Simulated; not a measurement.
# SrHg: varying the input, part 2 of 2

Aim: change settings of a sound input for SrHg at random, sound and unsound, see how each run ends, and step back from each failure until it runs.

DFT PBE, scalar-relativistic, plane waves, PAW for the reference; the trials change it, as their inputs show. Earlier steps stand in the parts before.

These settings were drawn at random to show what each does; none of the numbers is a converged property of the crystal.

The input of step 2, to which the differences refer:

```yaml
crystal:
  lattice:
    - [3.96299693, 0.0, 0.0]
    - [0.0, 3.96299693, 0.0]
    - [0.0, 0.0, 3.96299693]
  atoms:
    - { symbol: Sr, position: [0.5, 0.5, 0.5] }
    - { symbol: Hg, position: [0.0, 0.0, 0.0] }
basis:
  ecutwfc: 420
kpoints:
  mp_grid: { grid: [4, 4, 4] }
hamiltonian:
  xc: pbe
scf:
  occupations: { method: gaussian, width: 0.1 }
output:
  forces: true
  stress: true
  eigenvalues: true
```

**6. Trial 4**

Input file input.yaml:

```yaml
crystal:
  lattice:
    - [3.96299693, 0.0, 0.0]
    - [0.0, 3.96299693, 0.0]
    - [0.0, 0.0, 3.96299693]
  atoms:
    - { symbol: Sr, position: [0.5, 0.5, 0.5] }
    - { symbol: Hg, position: [0.0, 0.0, 0.0], spin: -1.0 }
basis:
  ecutwfc: 420
kpoints:
  mp_grid: { grid: [2, 5, 1] }
hamiltonian:
  xc: pbe
  hubbard: { sites: [{ species: Hg, l: d, u_eff: 4.9 }] }
  dispersion: d3bjatm
scf:
  occupations: { method: gaussian, width: 0.1 }
  lower_state_search: "off"
  eigensolver: { kind: davidson, full_accuracy: true }
  max_iter: 57
output:
  forces: true
  stress: true
  eigenvalues: true
  populations: true
magnetization:
  spin_polarized: true
```

Launch:

```
$ dft run input.yaml --threads 1 --pin off --max-ram 1331MiB --backend cpu --events-out ev --progress --plain --runs-dir out
```

Output (excerpt; [...] marks lines left out):

```text
Warning: crystal.symmetry: narrowed to the stabiliser of the k-point mesh — unitary ops 48 → 8; excluded 40 operations that carry a point of the 2×5×1 mesh (shift [0, 0, 0]) off the mesh (the run samples exactly the mesh kpoints.mp_grid names, as under crystal.symmetry.detect: false, and [...]
Warning: RAYON_NUM_THREADS=1 ignored (pool sized by the plan → 1); use --threads N
Sr: projections on atomic orbitals take those of the free atom [Ar 3d10] 4s2 4p6 5s2, of charge +0.00 (hamiltonian.pseudopotentials.projection_atoms); the dataset's partial waves leave at most 2.8e-6 of an orbital's norm unspanned inside its sphere
Hg: projections on atomic orbitals take those of the free atom [Kr 4d10 4f14] 5s2 5p6 5d10 6s2, of charge +0.00 (hamiltonian.pseudopotentials.projection_atoms); the dataset's partial waves leave at most 1.0e-4 of an orbital's norm unspanned inside its sphere
[...]
Pseudopotentials: kind: paw
Pseudopotential: Sr, paw, valence charge 10, recommended cutoff 420 eV (normal), Sr.paw
Pseudopotential: Hg, paw, valence charge 20, recommended cutoff 420 eV (normal), Hg.paw
Functional definition: PBE
[...]
WARN: the starting moments were not kept: the SCF closed with an absolute magnetisation of 1.4e-4 μB, where they sum to 1 μB in size (1 site). That is at most 0.1 of that sum. Measured as dr2_m measures the in/out step, that magnetisation stands 1.2e-9 eV from none, at or under the [...]
Magnetization: -0.0001 μB (14.9999 up, 15.0001 down)
Absolute magnetization: 0.0001 μB (∫|ρ↑−ρ↓|, with the PAW one-centre terms)
Spin contamination: 0.0000 ħ² per cell (⟨S²⟩ above its minimum at these occupations)
Per-site moments (μB) at R_I (Å): [(-3.868067969196849e-5, 1.415723106806143), (-2.8991384508578288e-5, 1.415723106806143)]
Free energy (F): -17360.563597 eV
[...]
E sigma→0 (E₀):  -17360.557949 eV
Entropy (-TS):   -0.011295 eV (-5.648 meV/atom)
Fermi energy:    10.973757 eV
[...]
--- Forces (eV/Å), atoms counted from 1 ---
  atom   1  Sr     0.00000000     0.00000000     0.00000000
  atom   2  Hg     0.00000000     0.00000000     0.00000000
[...]
--- Stress (GPa, compression-positive) ---
        7.337205       0.000000       0.000000
        0.000000      10.313262       0.000000
        0.000000       0.000000     -16.231323
  P = ⅓ Tr σ = 0.4730 GPa (4.730 kbar)
--- Band table (eV; the first three rows and the last of 12) ---
  k-point 0 ↑: bands = ["-104.7487", "-53.3182", "-53.1070", "-53.1023", "-25.3228", "-7.2750", "-7.2622", "-7.2575", "0.5495", "0.8305", "0.9604", "0.9607", "1.1588", "3.6793", "11.9790", "12.0518", "14.4842", "14.6091", "14.6137", "15.8478"]
[...]
Occupation matrices written to <dir>
--- Löwdin populations: 2 sites ---
  site symbol       q [e]    m [muB]
     0     Sr      9.4685    -0.0000
     1     Hg     19.6616    -0.0000
  spilling = 0.028997 (of n_electrons = 30.000000)
```

Run time: 10 s. Hardware: 1 thread of an x86-64 CPU, shared host; peak memory 0.32 GiB.

The run converges in 17 SCF iterations on 6 irreducible k-points: pressure 0.47 GPa, no gap on the mesh, cell moment 0.00 μB. It warns that the count of filled bands differs between k-points; that the starting moments were lost; that the mesh lowers the symmetry. Under a U the state reached may not be the lowest.

**7. Trial 5**

Changes to input.yaml since step 2:

```diff
@@ -13,5 +13,9 @@
 hamiltonian:
-  xc: pbe
+  xc: scan
+  dispersion: d4
 scf:
-  occupations: { method: gaussian, width: 0.1 }
+  occupations: { method: cold, width: 0.014 }
+  mixing: { beta: 0.097 }
+  initial_density: { chi_scale: 0, normalization: atom }
+  max_iter: 79
 output:
```

Launch:

```
$ dft run input.yaml --threads 1 --pin off --max-ram 1331MiB --backend cpu --events-out ev --progress --plain --runs-dir out
```

Output:

```text
Error: YAML parse error: error: line 14 column 7: hamiltonian.xc: unknown variant `scan`, expected one of `lda`, `lda-pw`, `pw92`, `pbe`, `pbesol`, `rpbe`, `revpbe`, `blyp`, `pbe0`, `revpbe0`, `b3lyp`, `b3lyp5`, `hse06`, `wpbeh`, `hiss`, `lc_wpbe`, `cam_b3lyp`, `hf`, `r2scan`, `r2scanh`, `r2scan0`, `r2scan50`
  --> <input>:14:7
   |
12 |   mp_grid: { grid: [4, 4, 4] }
13 | hamiltonian:
14 |   xc: scan
   |       ^ hamiltonian.xc: unknown variant `scan`, expected one of `lda`, `lda-pw`, `pw92`, `pbe`, `pbesol`, `rpbe`, `revpbe`, `blyp`, `pbe0`, `revpbe0`, `b3lyp`, `b3lyp5`, `hse06`, `wpbeh`, `hiss`, `lc_wpbe`, `cam_b3lyp`, `hf`, `r2scan`, `r2scanh`, `r2scan0`, `r2scan50`
15 |   dispersion: d4
16 | scf:
   |
```

Run time: 0.03 s. Hardware: 1 thread, shared host; peak memory 0.05 GiB.

The program refuses the input.

**8. Trial 5, with the functional set back**

Changes to input.yaml since step 7:

```diff
@@ -13,3 +13,3 @@
 hamiltonian:
-  xc: scan
+  xc: pbe
   dispersion: d4
```

Launch:

```
$ dft run input.yaml --threads 1 --pin off --max-ram 1331MiB --backend cpu --events-out ev --progress --plain --runs-dir out
```

Output (excerpt; [...] marks lines left out):

```text
[...]
SCF converged after 8 iterations
Stability not checked: this state was not tested for a lower state beside it, because cold or Methfessel-Paxton smearing, or corrected tetrahedra, fill the levels in a way that the test cannot read (fill_not_monotonic; see scf.lower_state_search)
Free energy (F): -17359.199241 eV
[...]
E sigma→0 (E₀):  -17359.199298 eV
Entropy (-TS):   0.000173 eV (0.086 meV/atom)
Fermi energy:    10.464046 eV
[...]
--- Forces (eV/Å), atoms counted from 1 ---
  atom   1  Sr    -0.00000000     0.00000000     0.00000000
  atom   2  Hg    -0.00000000     0.00000000     0.00000000
[...]
--- Stress (GPa, compression-positive) ---
        0.297213       0.000000       0.000000
        0.000000       0.297213       0.000000
        0.000000       0.000000       0.297213
  P = ⅓ Tr σ = 0.2972 GPa (2.972 kbar)
--- Band table (eV; the first three rows and the last of 10) ---
  k-point 0: bands = ["-104.7880", "-53.2043", "-53.2043", "-53.2043", "-25.3305", "-7.2665", "-7.2665", "-7.2665", "3.1267", "3.1267", "3.4564", "3.4564", "3.4564", "3.6893", "12.0696", "12.0696", "14.5767", "14.5767", "14.5767"]
[...]
```

It took 2.3 s on 1 thread of an x86-64 CPU, shared host; peak memory 0.29 GiB.

The run converges in 8 SCF iterations on 10 irreducible k-points: pressure 0.30 GPa, no gap on the mesh.

**9. Trial 6**

Changes to input.yaml since step 2:

```diff
@@ -7,3 +7,3 @@
     - { symbol: Sr, position: [0.5, 0.5, 0.5] }
-    - { symbol: Hg, position: [0.0, 0.0, 0.0] }
+    - { symbol: Hg, position: [0.0, 0.0, 0.0], spin: 5.0 }
 basis:
@@ -16,2 +16,4 @@
   occupations: { method: gaussian, width: 0.1 }
+  lower_state_search: "off"
+  max_iter: 76
 output:
@@ -20 +22,4 @@
   eigenvalues: true
+  populations: true
+magnetization:
+  spin_polarized: false
```

Launch:

```
$ dft run input.yaml --threads 1 --pin off --max-ram 1331MiB --backend cpu --events-out ev --progress --plain --runs-dir out
```

Output:

```text
Error: inconsistent input (magnetization.spin_polarized): false but per-atom `spin:`, `per_species`, `initial_magnetization`, `magnetic_field`, or `spin_locking` is set
```

Wall time 0.04 s (1 thread, shared host); peak memory 0.05 GiB.

The program refuses the input.

**10. Trial 6, with the spin settings set back**

Changes to input.yaml since step 9:

```diff
@@ -7,3 +7,3 @@
     - { symbol: Sr, position: [0.5, 0.5, 0.5] }
-    - { symbol: Hg, position: [0.0, 0.0, 0.0], spin: 5.0 }
+    - { symbol: Hg, position: [0.0, 0.0, 0.0] }
 basis:
@@ -22,4 +22 @@
   eigenvalues: true
-  populations: true
-magnetization:
-  spin_polarized: false
```

Launch:

```
$ dft run input.yaml --threads 1 --pin off --max-ram 1331MiB --backend cpu --events-out ev --progress --plain --runs-dir out
```

Output (excerpt; [...] marks lines left out):

```text
Warning: RAYON_NUM_THREADS=1 ignored (pool sized by the plan → 1); use --threads N
[...]
Pseudopotentials: kind: paw
Pseudopotential: Sr, paw, valence charge 10, recommended cutoff 420 eV (normal), Sr.paw
Pseudopotential: Hg, paw, valence charge 20, recommended cutoff 420 eV (normal), Hg.paw
Functional definition: PBE
[...]
Crystal: 2 atoms, lattice volume = 62.240 Å³
Basis set: ecut = 420 eV, 1213 PW (Γ), exchange–correlation on 54×54×54 points (8 copies of the dense FFT grid, shifted against one another)
Bands: 19, of which v1, the nominal top of the filled ones, is band 15 counted from 1 (14 counted from 0)
Symmetry: 48 space group operations
Space group: Pm-3m (ITA 221), of the structure as read, at distance tolerance 4.0e-5 Å
k-points: 10 of 64
[...]
SCF iter   1: F=—  HF=-17358.699587 eV  |F-HF|=—  |Δ(HF+E_count)|=         —  Δρ=1.11e-3  dr2=1.07e-3  ethr=1.77e-3  ⟨swp⟩=6.2  Hψ=982  notcnv=0
[...]
SCF iter   6: F=-17358.702605 eV  HF=-17358.702605 eV  |F-HF|=5.82e-10  |Δ(HF+E_count)|=   5.95e-8  Δρ=3.35e-6  dr2=5.27e-9  ethr=3.33e-10  ⟨swp⟩=7.4  Hψ=947  notcnv=0
[...]
SCF converged after 6 iterations
Free energy (F): -17358.702605 eV
[...]
E sigma→0 (E₀):  -17358.698793 eV
Entropy (-TS):   -0.007623 eV (-3.811 meV/atom)
Fermi energy:    10.540262 eV
[...]
--- Forces (eV/Å), atoms counted from 1 ---
  atom   1  Sr     0.00000000     0.00000000     0.00000000
  atom   2  Hg    -0.00000000     0.00000000    -0.00000000
[...]
--- Stress (GPa, compression-positive) ---
        1.593746       0.000000       0.000000
        0.000000       1.593746       0.000000
        0.000000       0.000000       1.593746
  P = ⅓ Tr σ = 1.5937 GPa (15.937 kbar)
--- Band table (eV; the first three rows and the last of 10) ---
  k-point 0: bands = ["-104.7894", "-53.2052", "-53.2052", "-53.2052", "-25.3428", "-7.2783", "-7.2783", "-7.2783", "3.1285", "3.1285", "3.4574", "3.4574", "3.4574", "3.6910", "12.0652", "12.0652", "14.5779", "14.5779", "14.5779"]
[...]
```

It took 1.6 s on 1 thread of an x86-64 CPU, shared host; peak memory 0.3 GiB.

The run converges in 6 SCF iterations on 10 irreducible k-points: the reference's energy to 0.01 meV per atom, pressure 1.59 GPa, no gap on the mesh.

**11. Results**

This closing draws on all 2 parts.

```
trial                                                                                               keys drawn  first outcome           set back  last run, energy against the reference (per atom)  its CPU time
    1                                                 the wavefunction cutoff, the k-points, the spin settings      converged               none                                            314 meV         3.4 s
    2  the band count, the SCF limits, the k-points, the mixing, the symmetry keys, the grid and accuracy keys      converged               none                                           -1.36 eV         1.2 s
    3         the wavefunction cutoff, the k-points, the occupations, the density cutoff, the solver, the task      converged               none                                            446 meV          24 s
    4                 the Hubbard term, the dispersion correction, the k-points, the solver, the spin settings      converged               none                                                n/a          10 s
    5                                   the dispersion correction, the mixing, the occupations, the functional        refused     the functional                                                n/a         2.3 s
    6                                                           the search for lower states, the spin settings        refused  the spin settings                                           0.00 meV         1.6 s
```

Of the 6 drawn inputs in this table 4 converged at once. Energies (at zero smearing) are compared only where functional, U, dispersion, potentials, charge, fields and number of atoms are the reference's. Settings here are deliberately varied, not converged.
